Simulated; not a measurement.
# What is wrong with this input? (Ta₂N)

Someone meant to compute Ta₂N with PBE, plane waves and PAW and wrote this input.

```yaml
crystal:
  lattice:
    - [5.2965720514, 0.0, 0.0]
    - [-2.6482860257, 4.5869659495, 0.0]
    - [0.0, 0.0, 4.9391825701]
  atoms:
    - { symbol: Ta, position: [0.66636167, 0.66636167, 0.75361826] }
    - { symbol: Ta, position: [0.0, 0.33363833, 0.75361826] }
    - { symbol: Ta, position: [0.33363833, 0.0, 0.75361826] }
    - { symbol: Ta, position: [0.33363833, 0.33363833, 0.24638174] }
    - { symbol: Ta, position: [0.0, 0.66636167, 0.24638174] }
    - { symbol: Ta, position: [0.66636167, 0.0, 0.24638174] }
    - { symbol: "N", position: [0.6666666667, 0.3333333333, 0.5] }
    - { symbol: "N", position: [0.3333333333, 0.6666666667, 0.5] }
    - { symbol: "N", position: [0.0, 0.0, 0.0] }
basis:
  ecutwfc: 420
kpoints:
  mp_grid: { grid: [12, 12, 8] }
hamiltonian:
  xc: pbe
scf:
  occupations: { method: gaussian, width: 0.1 }
  smearing: 0.1
output:
  forces: true
  stress: true
  eigenvalues: true
```

Command:

```bash
dft run input.yaml --threads 2 --pin off --max-ram 5120MiB --backend cpu --events-out ev --progress --plain --runs-dir out
```

Output, shortened:

```text
Error: YAML parse error: error: line 24 column 3: unknown field `smearing`, expected one of max_iter, algorithm, n_extra_bands, self_checks, convergence, lower_state_search, omitted_lower_state_checks, lower_solution_reach, mixing, occupations, eigensolver, initial_density, exx
  --> <input>:24:3
   |
22 | scf:
23 |   occupations: { method: gaussian, width: 0.1 }
24 |   smearing: 0.1
   |   ^ unknown field `smearing`, expected one of max_iter, algorithm, n_extra_bands, self_checks, convergence, lower_state_search, omitted_lower_state_checks, lower_solution_reach, mixing, occupations, eigensolver, initial_density, exx
25 | output:
26 |   forces: true
   |
```

Task: Name the fault and the cure.

Result: The fault is a key that the program doesn't know. The parser takes only the keys that it knows. The cure is the key removed, its setting being given under the right name.

Fix:

```diff
 scf:
-  smearing: 0.1
```

With the mended input the run converges and gives a pressure of 2.86 GPa, a largest force of 0.064 eV/Å, no gap.

The mended run took 85 s on 2 threads of Intel(R) Xeon(R) Processor @ 2.50GHz (Skylake/Cascade Lake) (shared host), peak memory 0.83 GiB.